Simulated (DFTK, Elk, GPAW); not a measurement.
# Fitting the LDA energy curve of Si

Symmetry: Fd-3m, No. 227, cubic system. The conventional cell has a = 5.444 Å, b = 5.444 Å, c = 5.444 Å, α = 90.00°, β = 90.00°, γ = 90.00°. Si (site symmetry -43m) is surrounded by 4 Si at 2.36 Å.

The cell was scaled at fixed shape and fractions and run with Elk, all-electron APW+lo, large basis; LDA, k mesh 8 × 8 × 8 on the cell of 2 atoms, fermi-dirac occupations of 0.05 eV, no spin polarisation, no spin-orbit coupling. Energies are those that the program minimises, any entropy of the smearing included.

```tsv
V (Å³/atom)	energy over the lowest row (meV/atom)
18.9549	9.14
19.3582	1.84
19.7615	0.00
20.1648	?
20.5681	10.52
20.9714	21.92
21.3746	36.86
```

Task: Fit the third-order Birch-Murnaghan form, give V0, B0 and B′, and predict the energy left open.

Result: With y = (V0/V)^(2/3), E = E0 + (9 V0 B0/16) [(y - 1)³ B′ + (y - 1)² (6 - 4y)]. Least squares through the rows shown give V0 = 19.7043 Å³/atom, E0 = -0.05 meV, B0 = 96.47 GPa (1 eV/Å³ = 160.218 GPa) and B′ = 4.31, with a largest miss of 0.01 meV. At V = 20.1648 the form with these constants gives 3.06 meV; the run gave 3.06 meV an atom. Other set-ups at this level, from all their volumes (Å³/atom, GPa): DFTK, PseudoDojo SR LDA 0.4.1 stringent (LDA): V0 19.621, B0 96.31; GPAW, PAW data sets generated for this functional: V0 19.755, B0 96.73; GPAW, the program's PAW data sets (release 1.2.1) made for this functional: V0 19.755, B0 96.73; GPAW, HGH pseudopotentials: V0 19.467, B0 96.56. Measured volume: 20.02 Å³/atom at 295.65 K (a printed reference work), so the fit lies -1.6 % from it. The runs are for a static lattice.

Wall time of the runs with 2 atoms in the input: LDA equation of state in GPAW (3 runs), 58 to 97 s each on one thread. They ran on various Arm Neoverse and Intel Xeon processors. Each time covers all that its run computed. The hosts were shared with other jobs.
